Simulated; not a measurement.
**What a change of settings does to a run on Ag3Sb**

The cell comes from COD entry 1011092, which wasn't checked; take it as a given geometry. It is an old determination, and later ones may differ.

First run: DFT, PBE, PAW with the program's default frozen-core files, scalar-relativistic.

Command: `dft run input.yaml --threads 1 --pin off --max-ram 3072MiB --backend cpu --events-out ev --progress --plain --runs-dir out` The run took 110 s on 1 thread of Arm Neoverse V1, on a shared host.

```yaml
crystal:
  lattice:
    - [2.99, 0.0, 0.0]
    - [0.0, 4.82, 0.0]
    - [0.0, 0.0, 5.225]
  atoms:
    - { symbol: Ag, position: [0.5, 0.0, 0.5] }
    - { symbol: Ag, position: [0.0, 0.5, 0.35] }
    - { symbol: Ag, position: [0.5, 0.5, 0.83] }
    - { symbol: Sb, position: [0.0, 0.0, 0.0] }
kpoints:
  mp_grid: { grid: [14, 9, 8] }
  band_path:
    path:
      - [0.0, 0.0, 0.0]
      - [0.5, 0.0, 0.0]
      - [0.5, 0.5, 0.0]
      - [0.0, 0.5, 0.0]
      - [0.0, 0.0, 0.0]
      - [0.0, 0.0, 0.5]
      - [0.5, 0.0, 0.5]
      - [0.5, 0.5, 0.5]
      - [0.0, 0.5, 0.5]
    npoints: 14
scf:
  occupations: { method: fermi_dirac, width: 0.05 }
hamiltonian:
  xc: pbe
  pseudopotentials: { kind: paw }
output:
  forces: true
  stress: true
  eigenvalues: true
  efg: { contact_densities: true }
  populations: true
  bader: true
  dos: { projected: true, de: 0.2, e_range: [-14, 8] }
  write_density: true
  write_potential: true
  elf: true
  volumetric_format: npy
```

Result: converged; pressure 6.29 GPa; largest force 0.245 eV/Å; no gap on the k mesh; 7 SCF iterations.

Spin–orbit coupling is left out, though it moves levels of the heavy atoms by tenths of an eV or more.

The input is then changed:

```diff
@@ -25,7 +25,9 @@
 scf:
   occupations: { method: fermi_dirac, width: 0.05 }
+  initial_density: { chi_scale: 0.3 }
 hamiltonian:
   xc: pbe
   pseudopotentials: { kind: paw }
+  hubbard: { sites: [{ species: Ag, l: d, u_eff: 1.0 }], double_counting: fll }
 output:
   forces: true
@@ -34,9 +36,4 @@
   efg: { contact_densities: true }
   populations: true
-  bader: true
-  dos: { projected: true, de: 0.2, e_range: [-14, 8] }
-  write_density: true
-  write_potential: true
-  elf: true
-  volumetric_format: npy
+accuracy: low
```

Question: What does the second run give?

Answer: It converged; pressure 6.78 GPa; largest force 0.252 eV/Å; no gap on the k mesh; 9 SCF iterations.
